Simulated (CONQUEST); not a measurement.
GaSb under changes of volume

One of the cells (28.625 Å³/atom); the others are scaled copies at fixed shape and fractional positions:

```
CELL_PARAMETERS angstrom
4.32608 0.00000 0.00000
0.00000 4.32608 0.00000
0.00000 0.00000 6.11800
ATOMIC_POSITIONS crystal
Sb 0.00000 0.50000 0.25000
Sb 0.50000 0.00000 0.75000
Ga 0.00000 0.00000 0.00000
Ga 0.50000 0.50000 0.50000
```

| Item | Value |
| --- | --- |
| Program | CONQUEST 1.3 |
| Functional | PBE |
| Potentials or basis | PseudoDojo NC PBE, DZP, grid of 48 × 48 × 60 points |
| k mesh | 6 × 6 × 5 |
| Occupations | fermi-dirac, width 0.05 eV |
| Spin | no spin polarisation |

```tsv
volume (Å³/atom)	energy over the lowest point (meV/atom)	pressure (GPa)	gap on the mesh (eV)
26.907	?	?	?
27.480	37.54	5.4	0.37
28.052	21.64	3.6	0.21
28.625	11.02	2.5	none
29.197	3.70	1.6	none
29.770	0.00	0.4	none
30.342	0.29	-0.6	none
```

Task: What does the run at 26.907 Å³/atom give?

Result: Energy over the lowest point 59.11 meV/atom; pressure 6.7 GPa; gap on the mesh 0.53 eV.

Worked out: A Birch-Murnaghan fit of order 3 (a polynomial in V^(-2/3)) to the other rows has its minimum at 30.05 Å³/atom with B0 = V·E''(V) = 48 GPa and B' = 3.4. It gives 57.80 meV/atom at 26.907 Å³/atom, against the run's 59.11, and -dE/dV = 6.4 GPa, against 6.7.

Energies are extrapolated to zero smearing.

Caveats: the basis of atomic orbitals isn't converged, which shifts pressures, moduli and gaps; the run breaks the cell's symmetry a little (some runs); spin-orbit coupling is left out, which moves the levels of the heavy elements (some runs); an odd mesh through Γ misses points on the zone boundary, where band edges often lie (some runs).

A gap of «none» marks a metal or a gap under the smearing width.

Timing: 7 timed runs behind this (PBE equation of state) took 99 s to 2 min of wall time each (median 1.7 min), on one thread of Intel Xeon Platinum 8259CL (Skylake/Cascade Lake). Launch command: `Conquest`. The hosts were shared with other jobs.
